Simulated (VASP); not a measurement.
Runs of VASP 6.6.1 on GdZn. The structure is cubic, space group Pm-3m (No. 221). The conventional cell has a = 3.689 Å, b = 3.689 Å, c = 3.689 Å, α = 90.00°, β = 90.00°, γ = 90.00°. Gd (site symmetry m-3m) is surrounded by 8 Zn at 3.19 Å. Zn (site symmetry m-3m) has 8 Gd at 3.19 Å as nearest neighbours. 

```tsv
cell	gap on the mesh (eV)	pressure (GPa)	moment (μB)
Pm-3m, 25.1 Å³/atom	none	(b)	7.47
Pm-3m, 24.63 Å³/atom	none	-5.0	7.47
Pm-3m, 24.15 Å³/atom	none	-4.1	7.48
Pm-3m, 23.21 Å³/atom	none	-2.4	(a)
```

Alike in all rows: task single point; level PBE+D3(BJ); potentials or basis VASP PAW PBE potentials, release 64 (Gd, Zn); spin collinear, typed start; k mesh 6 × 6 × 6; cutoff (eV) 520; smearing fermi-dirac 0.05 eV.

Problem. Fill in the values left out.

Solution. (a) 7.50; (b) -5.8.

Caveats: spin-orbit coupling is left out, which moves the levels of the heavy elements; without U or exact exchange the f levels are misplaced, which can shift volumes; pairwise dispersion overbinds metals, which lowers pressure and volume.

A k mesh can miss the band edges, and the runs leave out spin-orbit coupling on Gd.

A gap of «none» marks a metal or a gap under the smearing width.

Time and hardware: 4 timed runs behind this (PBE+D3(BJ) single point; inputs of 2 atoms) took 41 to 54 s of wall time each, on one MPI rank of Intel Xeon 6975P-C (Granite Rapids). Launch command: `mpirun -np 1 vasp_std > vasp.out`. The hosts were shared, so the times are rough.
